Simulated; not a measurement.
Set up this calculation, as the native input.

| Property | Result |
| --- | --- |
| Task | single point |
| Functional | HSE06 form with a typed share of exact exchange |
| Potentials or basis | built-in PAW |
| Cutoff | 420 eV (not typed: the program's choice for these potentials) |
| k mesh | 5 × 5 × 5 |
| Occupations | fermi-dirac, width 0.05 eV |
| Spin | no spin polarisation |
| Screening (1/Å) | 0.2 |
| Share of exact exchange | 0.25 |

LuN:

```
Lu N
1.0
     0.00000    2.38300    2.38300
     2.38300    0.00000    2.38300
     2.38300    2.38300    0.00000
Lu N
1 1
Direct
  0.00000 0.00000 0.00000
  0.50000 0.50000 0.50000
```

The input as run:

input.yaml

```yaml
crystal:
  lattice:
    - [0.0, 2.383, 2.383]
    - [2.383, 0.0, 2.383]
    - [2.383, 2.383, 0.0]
  atoms:
    - { symbol: Lu, position: [0.0, 0.0, 0.0] }
    - { symbol: "N", position: [0.5, 0.5, 0.5] }
hamiltonian:
  xc: { exchange: pbe, correlation: pbe, exx: { coeff: 0.25, omega: 0.2 } }
  pseudopotentials: { kind: paw }
kpoints:
  mp_grid: { grid: [5, 5, 5] }
scf:
  occupations: { method: fermi_dirac, width: 0.05 }
output:
  forces: true
  stress: true
  eigenvalues: true
```

Potentials or basis: built-in PAW.

Command:

```sh
$ dft run input.yaml --threads 2 --pin off --max-ram 5632MiB --backend cpu --events-out ev --progress --plain --runs-dir out
```

Results of the run:

```
Pressure               : -0.7 GPa
Band gap on the k mesh : 1.16 eV, indirect (least direct gap 1.95 eV)
```

Caveat: the k mesh is coarse (spacing up to 0.46 Å⁻¹), so the values aren't converged, least of all with exact exchange; odd divisions of the mesh miss points on the zone boundary, where band edges often lie, so the gap on the mesh can be too wide; the pressure holds a Pulay correction of +0.3 GPa for the finite cutoff; spin-orbit coupling is left out, which moves the levels of the heavy elements; the PAW data sets come from PBE, with cores solved anew for the run's functional, which leaves a small shift of forces and pressure; the thresholds are loose for stress.

It took 11 s on 2 threads of Arm Neoverse V2, on a shared host, peak memory 0.66 GiB.
